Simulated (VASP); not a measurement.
# NbH (C2/m) in VASP: a series of runs

Runs on NbH. Level: PBEsol. Tasks: single point.

Program: VASP 6.6.1. These are calculated values, not measurements. Logs are shortened: lines on timing, memory, paths and dates and some standing lists are left out, and cuts for length are marked.

## 1. Starting point

The structure is monoclinic, space group C2/m (No. 12). The conventional cell has a = 3.947 Å, b = 4.521 Å, c = 2.930 Å, α = 90.00°, β = 131.13°, γ = 90.00°. Nb (site symmetry 2/m) has 6 H at 1.97 to 2.26 Å as nearest neighbours. Around H (site symmetry 2/m) lie 6 Nb at 1.97 to 2.26 Å.

The cell comes from a database or a generator and needn't be the stable form of this composition.

## 2. Single point, PBEsol

Input file INCAR:

```
ALGO     = Normal         # electronic algorithm
EDIFF    = 1E-6           # SCF threshold, eV
ENCUT    = 520            # plane-wave cutoff, eV
GGA      = PS             # functional
ISIF     = 2              # what is computed and relaxed
ISMEAR   = -1             # smearing method
LASPH    = True           # aspherical terms in the spheres
LCHARG   = False          # write CHGCAR
LREAL    = False          # projectors in reciprocal space
LWAVE    = False          # write WAVECAR
NBANDS   = 14             # bands
NELM     = 100            # most SCF steps
PREC     = Accurate       # precision mode
SIGMA    = 0.1            # smearing width, eV
```

Input file KPOINTS:

```
Automatic mesh
0
Gamma
  10 10 10
  0.5 0.5 0.5
```

Input file POSCAR:

```
NbH
1.0
   -1.5838889168      1.6127688203      1.9735325708
    1.6127688203     -1.5838889168      1.9735325708
    1.5467041358      1.5467041358     -1.9501445036
Nb H
1 1
Direct
    0.0000000000      0.0000000000      0.0000000000
    0.5000000000      0.5000000000      0.0000000000
```

Potentials or basis: VASP PAW PBE potentials, release 64 (Nb_sv, H).

On the command line:

```
> cat potpaw_PBE.64/Nb_sv/POTCAR potpaw_PBE.64/H/POTCAR > POTCAR
> mpirun -np 1 vasp_std > vasp.out
```

OUTCAR:

```text
EDIFF = 1E-6
   ENCUT = 520
   GGA = PS
   ISIF = 2
   ISMEAR = -1
   LASPH = True
   LREAL = False
   NELM = 100
   PREC = Accurate

 ion  position               nearest neighbor table
   1  0.000  0.000  0.000-
   2  0.500  0.500  0.000-

  LATTYP: Found a base centered monoclinic cell.
 ALAT       =     3.9472764445
 B/A-ratio  =     1.1452850566
 C/A-ratio  =     0.7424028819
 COS(beta)  =    -0.6577128745

  Lattice vectors:

 A1 = (  -1.5838889168,   1.6127688203,   1.9735325708)
 A2 = (   1.6127688203,  -1.5838889168,   1.9735325708)
 A3 = (   1.5467041358,   1.5467041358,  -1.9501445036)

Analysis of symmetry for initial positions (statically):
=====================================================================
 Subroutine PRICEL returns:
 Original cell was already a primitive cell.

 Routine SETGRP: Setting up the symmetry group for a
 base centered monoclinic supercell.

 Subroutine GETGRP returns: Found  4 space group operations
 (whereof  4 operations were pure point group operations)
 out of a pool of  4 trial point group operations.

The static configuration has the point symmetry C_2h.

Analysis of symmetry for dynamics (positions and initial velocities):
=====================================================================
 Subroutine PRICEL returns:
 Original cell was already a primitive cell.

 Routine SETGRP: Setting up the symmetry group for a
 base centered monoclinic supercell.

 Subroutine GETGRP returns: Found  4 space group operations
 (whereof  4 operations were pure point group operations)
 out of a pool of  4 trial point group operations.

The dynamic configuration has the point symmetry C_2h.

 Subroutine INISYM returns: Found  4 space group operations
 (whereof  4 operations are pure point group operations),
 and found     1 'primitive' translations

----------------------------------------------------------------------------------------

                                     Primitive cell

  volume of cell :      19.6954

  direct lattice vectors                    reciprocal lattice vectors
    -1.583888917  1.612768820  1.973532571     0.001845161  0.314671896  0.251036905
     1.612768820 -1.583888917  1.973532571     0.314671896  0.001845161  0.251036905
     1.546704136  1.546704136 -1.950144504     0.320313043  0.320313043 -0.004687336

  length of vectors
     3.000759600  3.000759600  2.930469408     0.402543581  0.402543581  0.453015301

  position of ions in fractional coordinates (direct lattice)
     0.000000000  0.000000000  0.000000000
     0.500000000  0.500000000  0.000000000

  ion indices of the primitive-cell ions
   primitive index   ion index
                 1           1
                 2           2

----------------------------------------------------------------------------------------

 KPOINTS: Automatic mesh

Automatic generation of k-mesh.
 Grid dimensions read from file:
 generate k-points for:   10   10   10

 Generating k-lattice:

  Cartesian coordinates                     Fractional coordinates (reciprocal lattice)
     0.000184516  0.031467190  0.025103691     0.100000000 -0.000000000  0.000000000
     0.031467190  0.000184516  0.025103691    -0.000000000  0.100000000  0.000000000
     0.032031304  0.032031304 -0.000468734     0.000000000  0.000000000  0.100000000

  Length of vectors
     0.040254358  0.040254358  0.045301530

  Shift w.r.t. Gamma in fractional coordinates (k-lattice)
     0.500000000  0.500000000  0.500000000

 Subroutine IBZKPT returns following result:
 ===========================================

 Found    275 irreducible k-points:

 Following reciprocal coordinates:
            Coordinates               Weight
  0.050000  0.050000  0.050000      2.000000
  0.150000  0.050000  0.050000      4.000000
  0.250000  0.050000  0.050000      4.000000
  0.350000  0.050000  0.050000      4.000000
  0.450000  0.050000  0.050000      4.000000
 -0.450000  0.050000  0.050000      4.000000
[... 16 lines left out ...]
 -0.450000  0.250000  0.050000      4.000000
 -0.350000  0.250000  0.050000      4.000000
 [... further k-points ...]
   k-points           NKPTS =    275   k-points in BZ     NKDIM =    275   number of bands    NBANDS=     14
   number of dos      NEDOS =    301   number of ions     NIONS =      2
   total plane-waves  NPLWV =  13824
   dimension x,y,z NGX =    24 NGY =   24 NGZ =   24
   dimension x,y,z NGXF=    48 NGYF=   48 NGZF=   48
   ions per type =               1   1
   NGX,Y,Z   is equivalent  to a cutoff of  13.30, 13.30, 13.62 a.u.
   NGXF,Y,Z  is equivalent  to a cutoff of  26.59, 26.59, 27.23 a.u.
 SYSTEM =  unknown system
   PREC   = accura    normal or accurate (medium, high low for compatibility)
   ISTART =      0    job   : 0-new  1-cont  2-samecut
   ICHARG =      2    charge: 1-file 2-atom 10-const
   ISPIN  =      1    spin polarized calculation?
   LNONCOLLINEAR =      F non collinear calculations
   LSORBIT =      F    spin-orbit coupling
   LASPH  =      T    aspherical Exc in radial PAW
   ENCUT  =  520.0 eV  38.22 Ry    6.18 a.u.   5.58  5.58  5.45*2*pi/ulx,y,z
   NELM   =    100;   NELMIN=  2; NELMDL= -5     # of ELM steps
   EDIFF  = 0.1E-05   stopping-criterion for ELM
   LREAL  =      F    real-space projection
   EDIFFG = 0.1E-04   stopping-criterion for IOM
   NSW    =      0    number of steps for IOM
   IBRION =     -1    ionic relax: 0-MD 1-quasi-New 2-CG
   NFREE  =      0    steps in history (QN), initial steepest desc. (CG)
   ISIF   =      2    stress and relaxation
   ISYM   =      2    0-nonsym 1-usesym 2-fastsym
   POTIM  = 0.5000    time-step for ionic-motion
   TEBEG  =    0.0;   TEEND  =   0.0 temperature during run
   PSTRESS=    0.0 pullay stress
   NELECT =      14.0000    total number of electrons
   NUPDOWN=      -1.0000    fix difference up-down
   EMIN   =  10.00;   EMAX   =-10.00  energy-range for DOS
   EFERMI =   0.00;   METHOD = LEGACY
   ISMEAR =    -1;   SIGMA  =   0.10  broadening in eV -4-tet -1-fermi 0-gaus
   EFERMI_NEDOS =   21; number of points for ismear=-14 and -15
   IALGO  =     38    algorithm
   IMIX   =      4    mixing-type and parameters
     AMIX     =   0.40;   BMIX     =  1.00
     AMIX_MAG =   1.60;   BMIX_MAG =  1.00
  volume/ion in A,a.u.               =       9.85        66.46
  Fermi-wavevector in a.u.,A,eV,Ry     =   1.461040  2.760966 29.043529  2.134639
  Thomas-Fermi vector in A             =   2.577419
   LORBIT       =      0    0 simple, 1 ext, 2 COOP (PROOUT), +10 PAW based schemes
   GGA     = PS    functional components
   LHFCALC =     F    Hartree Fock is set to
   AEXX    =    0.0000 exact exchange contribution
   IVDW    =     0    specifies the selected vdW correction
   LEPSILON=     F    determine dielectric tensor
   LRPA    =     F    only Hartree local field effects (RPA)
 non-spin polarized calculation
  energy-cutoff  :      520.00
  volume of cell :       19.70
 maximum number of plane-waves:       542
   NGX = 11   NGY = 11   NGZ = 11

 number of electron      14.0000000 magnetization

 Free energy of the ion-electron system (eV)
  ---------------------------------------------------
  ext. energy  EPLUGINS =         0.00000000
  ---------------------------------------------------
  free energy    TOTEN  =       -14.65637694 eV

  energy without entropy =      -14.62235192  energy(sigma->0) =      -14.63936443

 E-fermi :  11.4120     XC(G=0): -12.7252

 val. band max:       11.3999860826   @ k =   0.4500   0.1500   0.4500
 cond. band min:      11.4190537863   @ k =  -0.0500  -0.4500   0.3500
 fundamental gap:      0.0190677037
 Fermi energy:        11.4120280660

 k-point     1 :       0.0500    0.0500    0.0500
  band No.  band energies     occupation
      1     -43.5141      2.00000
      2     -19.2573      2.00000
      3     -19.0986      2.00000
      4     -19.0544      2.00000
      5       2.1568      2.00000
      6      10.4236      1.99990
      7      10.7877      1.99612
      8      12.1989      0.00076
      9      12.3694      0.00014
     10      13.1521      0.00000
     11      20.0858      0.00000
     12      23.8490      0.00000
     13      24.2835      0.00000
     14      26.8364      0.00000

 k-point     2 :       0.1500    0.0500    0.0500
  band No.  band energies     occupation
      1     -43.4745      2.00000
      2     -19.5227      2.00000
      3     -19.1606      2.00000
      4     -19.0675      2.00000
      5       3.0101      2.00000
      6       9.8411      2.00000
      7      10.5193      1.99973
      8      12.2127      0.00067
      9      12.8218      0.00000
     10      13.3426      0.00000
     11      18.6554      0.00000
     12      25.0501      0.00000
     13      25.4680      0.00000
     14      28.9949      0.00000

 k-point     3 :       0.2500    0.0500    0.0500
  band No.  band energies     occupation
      1     -43.4253      2.00000
      2     -19.8346      2.00000
      3     -19.2328      2.00000
      4     -19.0896      2.00000
      5       4.1942      2.00000
      6       8.9349      2.00000
      7      10.1110      2.00000
      8      12.0023      0.00545
      9      13.6856      0.00000
     10      14.1785      0.00000
     11      17.9057      0.00000
     12      24.7252      0.00000
     13      27.1296      0.00000
     14      28.7036      0.00000
[... 324 lines left out ...]
 k-point    23 :      -0.4500    0.2500    0.0500
  band No.  band energies     occupation
      1     -43.3772      2.00000
      2     -19.8948      2.00000
      3     -19.4214      2.00000
      4     -19.2294      2.00000
      5       3.9101      2.00000
      6       8.5924      2.00000
      7      10.2449      1.99998
      8      13.4732      0.00000
      9      14.6667      0.00000
     10      15.5948      0.00000
     11      19.4230      0.00000
     12      22.1531      0.00000
     13      24.0682      0.00000
     14      28.9813      0.00000

 k-point    24 :      -0.3500    0.2500    0.0500
  band No.  band energies     occupation
      1     -43.4100      2.00000
      2     -19.7589      2.00000
      3     -19.3360      2.00000
      4     -19.1821      2.00000
      5       3.4356      2.00000
      6       8.7458      2.00000
      7      10.3605      1.99995
      8      13.5714      0.00000
      9      13.7721      0.00000
     10      14.4779      0.00000
     11      20.2453      0.00000
     12      23.5390      0.00000
     13      25.4144      0.00000
     14      28.3920      0.00000

 [... further k-points ...]

------------------------ aborting loop because EDIFF is reached ----------------------------------------

  FORCE on cell =-STRESS in cart. coord.  units (eV):
  Direction    XX          YY          ZZ          XY          YZ          ZX
  --------------------------------------------------------------------------------------
  -------------------------------------------------------------------------------------
  Total       -0.0835439     -0.0835439      0.0264811      0.0564922      0.0188630      0.0188630
  in kB       -6.7960950     -6.7960950      2.1541713      4.5955040      1.5344572      1.5344566
  external PRESSURE =      -3.8126729 kB  Pullay stress =       0.0000000 kB

 VOLUME and BASIS-vectors are now :
 -----------------------------------------------------------------------------
  energy-cutoff  :      520.00
  volume of cell :       19.70
      direct lattice vectors                 reciprocal lattice vectors
    -1.583888917  1.612768820  1.973532571     0.001845161  0.314671896  0.251036905
     1.612768820 -1.583888917  1.973532571     0.314671896  0.001845161  0.251036905
     1.546704136  1.546704136 -1.950144504     0.320313043  0.320313043 -0.004687336

 POSITION                                       TOTAL-FORCE (eV/Angst)
 -----------------------------------------------------------------------------------
      0.00000      0.00000      0.00000         0.000000     -0.000000      0.000000
      0.01444      0.01444      1.97353        -0.000000      0.000000      0.000000
 -----------------------------------------------------------------------------------
    total drift:                               -0.000000      0.000000      0.000000

  FREE ENERGIE OF THE ION-ELECTRON SYSTEM (eV)
  ---------------------------------------------------
  free  energy   TOTEN  =       -14.6563769438 eV

  energy  without entropy=      -14.6223519205  energy(sigma->0) =      -14.63936443
```

Run time: 29 s. Hardware: 1 thread of Intel Xeon Platinum 8559C (Emerald Rapids), shared host; peak memory 0.2 GiB.

What came out:

```
Free energy            : -14.6564 eV
Pressure               : -0.4 GPa
Band gap on the k mesh : none (metal or under the smearing width)
```

Stress tensor (GPa, compression positive):
```
-0.68  0.46  0.15
 0.46 -0.68  0.15
 0.15  0.15  0.22
```

Caveat: the PAW data sets were made with another functional, which shifts forces and pressure a little.

## 3. Single point, PBEsol

This run uses another cell than the first one, of 10.25 Å³/atom, 1.041 times its volume.

Input file INCAR:

```
  PREC = Accurate
  ENCUT = 520
  EDIFF = 1E-7
  ISMEAR = -1
  SIGMA = 0.1
  LREAL = F
  LASPH = T
  NELM = 100
  ALGO = Fast
  ISIF = 2
  LWAVE = F
  LCHARG = F
  GGA = PS
  NBANDS = 14
```

KPOINTS is that of step 2.

Input file POSCAR:

```
NbH
1.0
   -1.6069640000      1.6069640000      1.9843010000
    1.6069640000     -1.6069640000      1.9843010000
    1.6069640000      1.6069640000     -1.9843010000
Nb H
1 1
Direct
    0.0000000000      0.0000000000      0.0000000000
    0.5000000000      0.5000000000      0.0000000000
```

Potentials or basis: VASP PAW PBE potentials, release 64 (Nb_sv, H).

On the command line:

```
> cat potpaw_PBE.64/Nb_sv/POTCAR potpaw_PBE.64/H/POTCAR > POTCAR
> mpirun -np 1 vasp_std > vasp.out
```

Wall time 25 s (1 thread of Intel Xeon Platinum 8559C (Emerald Rapids), shared host); peak memory 0.15 GiB.

It converged, with:

- Free energy: -14.6360 eV
- Pressure: -7.7 GPa
- Band gap on the k mesh: none (metal or under the smearing width)

Stress tensor (GPa, compression positive):
```
-7.88  0.00  0.00
 0.00 -7.88  0.00
 0.00  0.00 -7.43
```

Levels at points of the mesh, in eV from the Fermi level:
| k point | band 3 | band 4 | band 5 | band 6 | band 7 | band 8 | band 9 | band 10 | band 11 | band 12 |
| --- | --- | --- | --- | --- | --- | --- | --- | --- | --- | --- |
| (0.05, 0.05, 0.05) | -30.64 | -30.63 | -9.11 | -1.01 | -0.46 | 0.69 | 0.73 | 1.69 | 8.56 | 12.28 |

Caveat: the PAW data sets were made with another functional, which shifts forces and pressure a little.
